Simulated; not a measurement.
A plane-wave DFT run (scalar-relativistic PAW potentials unless the input names others): input and command.

```yaml
crystal:
  lattice:
    - [-4.30882493, 4.30882493, 3.60053975]
    - [4.30882493, -4.30882493, 3.60053975]
    - [4.30882493, 4.30882493, -3.60053975]
  atoms:
    - { symbol: In, position: [0.75, 0.75, 0.0], spin: 2.0 }
    - { symbol: In, position: [0.25, 0.25, 0.0] }
    - { symbol: In, position: [0.25, 0.75, 0.5] }
    - { symbol: In, position: [0.75, 0.25, 0.5] }
    - { symbol: Te, position: [0.67917624, 0.17917625, 0.85835249] }
    - { symbol: Te, position: [0.17917625, 0.32082375, 0.5] }
    - { symbol: Te, position: [0.82082376, 0.67917624, 0.5] }
    - { symbol: Te, position: [0.32082375, 0.82082376, 0.14164751] }
basis:
  ecutwfc: 420
kpoints:
  mp_grid: { grid: [6, 6, 6] }
hamiltonian:
  xc: pbe
  dispersion: d3bj
scf:
  occupations: { method: gaussian, width: 0.1 }
  max_iter: 60
output:
  forces: true
  eigenvalues: true
  stress: true
relax:
  adjacent_minimum: "off"
  f_tol: 0.02
  max_steps: 70
  cell: { stress_tol: 0.1 }
```

```bash
dft run input.yaml --threads 2 --pin off --max-ram 5120MiB --backend cpu --events-out ev --progress --plain --runs-dir out
```

Task: Will this input run?

Result: The program refuses it, because of a moment without spin polarisation (crystal.atoms[0].spin: not typed → 2.0). Without that key it is accepted.

Abridged log:
```
Error: inconsistent input (magnetization.spin_polarized): false but per-atom `spin:`, `per_species`, `initial_magnetization`, `magnetic_field`, or `spin_locking` is set
```